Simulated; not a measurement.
# Equilibrium volume of CsH by functional

```
Cs H
1.0
     3.81841    0.00000    0.00000
     0.00000    3.81841    0.00000
     0.00000    0.00000    3.81841
Cs H
1 1
Cartesian
  0.0000 0.0000 0.0000
  1.9092 1.9092 1.9092
```

The cell is the one relaxed in the Materials Project (mp-632319), not relaxed further here; entries there can be hypothetical.

Spin–orbit coupling is left out, though it moves levels of the heavy atoms by tenths of an eV or more.

All-electron LAPW, scalar-relativistic.

Numerical set-up: a Γ-centred 8×8×8 k mesh, Fermi–Dirac smearing of 0.01 eV, basis error target 0.5 meV/atom, no spin polarisation.

With r²SCAN, a Birch–Murnaghan fit over five volumes gives V0 = 27.74 Å³/atom, B0 = 13.9 GPa and B0′ = 4.59. At the listed cell (27.84 Å³/atom) the functionals give these pressures:

```csv
functional,P (GPa)
r²SCAN,-0.05
LDA,-1.94
PBEsol,-0.92
PBE,0.36
```

(1) Taking the stiffness at this cell, B = B0 + B0′P = 13.7 GPa, to hold for all functionals, estimate each one's zero-pressure volume for this shape.

(2) A second PBE run at V/V(cell) = 1.04 gives -0.12 GPa. Use both PBE points to improve its estimate.

Answers

(1) Murnaghan's form from the cell, V0 = V (1 − B0′P/B)^(−1/B0′), gives PBEsol 26.25, PBE 28.62 Å³/atom, against 27.74 for r²SCAN; in length, PBEsol -1.8 %, PBE +1.0 % from r²SCAN. Each functional's own stiffness differs, by 20 to 30 % at times, and the shifts of volume are uncertain by as much. LDA lies too far from zero pressure for this estimate.

(2) The mean modulus over that step is −ΔP/Δln V = 12 GPa. A Murnaghan curve with the same B0′ through both points has B0 = 12 GPa and V0 = 28.64 Å³/atom, which confirms the first estimate of 28.62.

Cost: 9 timed runs behind this (inputs of 2 atoms) needed 4.4 to 7 s of wall time each (median 4.7 s), on one thread of Arm Neoverse V1 (where recorded). Launch command: `dft run input.yaml --threads 1 --pin off --max-ram 2048MiB --backend cpu --events-out ev --progress --plain --runs-dir out`. Some hosts were shared, and the program was a development build.
